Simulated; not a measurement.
Crystal: CrAgS2.

```
Ag Cr S
1.0
     1.74870    1.00961    6.82700
    -1.74870    1.00961    6.82700
     0.00000   -2.01922    6.82700
Ag Cr S
1 1 2
Cartesian
  0.0000 0.0000 17.2860
  0.0000 0.0000 0.0000
  0.0000 0.0000 5.4459
  0.0000 0.0000 14.9245
```

Program: an electronic-structure code. Alike in all runs: task band structure; potentials or basis all-electron LAPW, scalar-relativistic; spin collinear, ferromagnetic start; cell as given; k mesh 9 × 9 × 9; smearing fermi-dirac 0.05 eV; basis error allowed 0.002 eV/atom.

Order these runs on this cell by their band gap on the k mesh, lowest first.
A. level PBEsol; cutoff (eV) 265
B. level LDA; cutoff (eV) 266
C. level r2SCAN; cutoff (eV) 265

B (0.44 eV), A (0.64 eV), C (1.24 eV).

Caveats: a cell with one magnetic atom can't hold antiferromagnetic order, which such compounds often take.

A k mesh can miss the band edges.

Runs at the PBE level aren't shown here.

Wall time of the runs with 4 atoms in the input: PBEsol band structure, 3.5 min; LDA band structure, 3.7 min; r2SCAN band structure, 4.8 min. They ran on 4 threads of AMD EPYC 7571. This isn't a like-for-like benchmark. The hosts were shared with other jobs. The program was a development build.
